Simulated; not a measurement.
# BW₂: a line through an energy map

The task here is to estimate one member of a computed series from the others.

Computed with an electronic-structure code (DFT PBE, scalar-relativistic, plane waves, PAW, unless a step's input says otherwise).

15 further runs of the same task are left out: 15 set aside as unsound or not needed.

### The system as given

The structure is tetragonal, space group I4/mcm (No. 140). Conventional cell: a = 5.580 Å, b = 5.580 Å, c = 4.790 Å, α = 90.00°, β = 90.00°, γ = 90.00°. B (site symmetry 422) has 8 W at 2.39 Å and 2 B at 2.40 Å as nearest neighbours. W (site symmetry m2m) is surrounded by 4 B at 2.39 Å and 3 W at 2.69 to 2.71 Å.

Structure file:

```cif
data_structure
_symmetry_space_group_name_H-M 'I4/mcm'
_symmetry_Int_Tables_number 140
_cell_length_a 5.5799
_cell_length_b 5.5799
_cell_length_c 4.7903
_cell_angle_alpha 90.000
_cell_angle_beta 90.000
_cell_angle_gamma 90.000
_cell_volume 149.15
loop_
_atom_site_label
_atom_site_type_symbol
_atom_site_symmetry_multiplicity
_atom_site_Wyckoff_symbol
_atom_site_fract_x
_atom_site_fract_y
_atom_site_fract_z
_atom_site_occupancy
B1 B 4 a 0.00000 0.00000 0.25000 1
W1 W 8 h 0.17013 0.67013 0.00000 1
```

This cell was relaxed beforehand with the same method: volume 12.43 Å³/atom, gap on the mesh none (metal).

### Plan of the line

The energy is mapped over volume and the cell's shape.

The axes are (1) volume per atom: 7 values from 10.94 to 13.92 Å³; (2) c/a of the conventional cell: 7 values from 0.792 to 0.930.

Nothing else is relaxed (fractional coordinates fixed). Energies count from the relaxed crystal. Points are written as (first, second).

The first run:

Contents of input.yaml:

```yaml
crystal:
  lattice:
    - [-2.7216806408, 2.7216806408, 2.2149037055]
    - [2.7216806408, -2.7216806408, 2.2149037055]
    - [2.7216806408, 2.7216806408, -2.2149037055]
  atoms:
    - { symbol: B, position: [0.25, 0.25, 0.0] }
    - { symbol: B, position: [0.75, 0.75, 0.0] }
    - { symbol: W, position: [0.6701260166, 0.1701260166, 0.8402520332] }
    - { symbol: W, position: [0.1701260166, 0.3298739834, 0.5] }
    - { symbol: W, position: [0.3298739834, 0.8298739834, 0.1597479667] }
    - { symbol: W, position: [0.8298739834, 0.6701260166, 0.5] }
basis:
  ecutwfc: 520.0
kpoints:
  mp_grid: { grid: [12, 12, 12] }
hamiltonian:
  xc: pbe
  pseudopotentials: { kind: paw }
scf:
  occupations: { method: gaussian, width: 0.15 }
output:
  forces: true
  stress: true
  eigenvalues: true
```

Command:

```bash
> dft run input.yaml --threads 4 --pin off --max-ram 8192MiB --backend cpu --events-out ev --progress --plain --runs-dir out
```

Steps of the session up to this table: The run at (10.94 Å³, 0.814); Grid point (11.44 Å³, 0.814); The run at (11.93 Å³, 0.814); Point (12.43 Å³, 0.814); The run at (12.93 Å³, 0.814); Point (13.92 Å³, 0.814).

One table of the session follows, with a row left open; its other results are not shown here.

```
volume per atom (Å³)  energy (meV/atom)  slope (meV/atom per Å³)  pressure (GPa)  largest force on an atom (eV/Å)
               10.94                259                     −348              56                             0.64
               11.44                  ?                        ?               ?                                ?
               11.93                 47                      −96              15                             0.33
               12.43                 22                       −4               1                             0.21
               12.93                 39                       70             −11                             0.10
               13.42                 90                      131             −21                             0.00
               13.92                168                      180             −29                             0.08
```

Estimate the missing values for volume per atom (Å³) = 11.44.

Worked estimate for «energy (meV/atom)». A straight line through the neighbours (10.94, 259) and (11.93, 47) gives 259 + (47 − 259) × (11.44 − 10.94) / (11.93 − 10.94) = 152; a parabola fitted to 3 rows on both sides gives 125.

**Answer.** energy (meV/atom): 122; slope (meV/atom per Å³): −209; pressure (GPa): 34; largest force on an atom (eV/Å): 0.47. In «energy (meV/atom)» the line misses by +30 and the parabola by +3.

Energies count from the relaxed crystal. Rows without a step come from runs not printed here or follow by symmetry. Slopes come from the forces (and the stress, where the cell changes), not from differences of energies.

Time and hardware: 8 timed runs behind this (inputs of 6 atoms) took 13 s to 13 min of wall time each (median 17 s), on 4 threads of Arm Neoverse N1. Of these: PBE single point (6 runs), 13 to 22 s each; PBE cell relaxation, 66 s. Each time covers all that its run computed. The hosts were shared, and the program was a development build.
